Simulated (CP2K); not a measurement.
Ga2Cu:

```xyz
3
Lattice="2.8300 0.0000 0.0000 0.0000 2.8300 0.0000 0.0000 0.0000 5.8390" Properties=species:S:1:pos:R:3 pbc="T T T"
Ga    1.4150    1.4150    4.1165
Ga    1.4150    1.4150    1.7225
Cu    0.0000    0.0000    0.0000
```

```yaml
Program: CP2K 2026.2
Task: single point
Functional: PBE
Potentials_or_basis: POTENTIAL_UZH Ga GTH-PBE-q13, Cu GTH-PBE-q11; TZVP-MOLOPT-PBE-GTH basis
Density_cutoff: 6123 eV
k_mesh: 9 × 9 × 5
Occupations: fermi-dirac, width 0.05 eV
Spin: no spin polarisation
```

On this cell: pressure 2.2 GPa; largest force 0.977 eV/Å; band gap on the k mesh none (metal or under the smearing width).

The same run follows on a disturbed copy (atoms moved at random, drawn with an rms of 0.05 Å):

```
Ga Cu
1.0
     2.83000    0.00000    0.00000
     0.00000    2.83000    0.00000
     0.00000    0.00000    5.83900
Ga Cu
2 1
Direct
  0.50255 0.49491 0.70739
  0.51558 0.50447 0.29534
  0.98466 0.98932 0.99614
```

Problem. What changes?

Solution. The energy (extrapolated to zero smearing) moves by -3.0 meV/atom; pressure 2.4 GPa; largest force 0.847 eV/Å; band gap on the k mesh none (metal or under the smearing width).

Forces on the atoms (eV/Å):
```
Ga  -0.059 -0.142  0.744
Ga  -0.148  0.116 -0.826
Cu   0.209  0.054  0.085
```

Stress tensor (GPa, compression positive):
```
 1.48  0.09 -0.14
 0.09  1.50 -0.16
-0.14 -0.16  4.35
```

Caveats: the basis of atomic orbitals isn't converged, which shifts pressures, moduli and gaps.

Of two timed runs behind this (PBE single point; inputs of 3 atoms), the shorter took 4 min of wall time and the longer 4.6 min, on one thread of Intel Xeon at 2.7 GHz. Launch command: `OMP_NUM_THREADS=1 cp2k.psmp -i ga2cu_scf.inp -o ga2cu_scf.out`. The hosts were shared, so the times are rough.
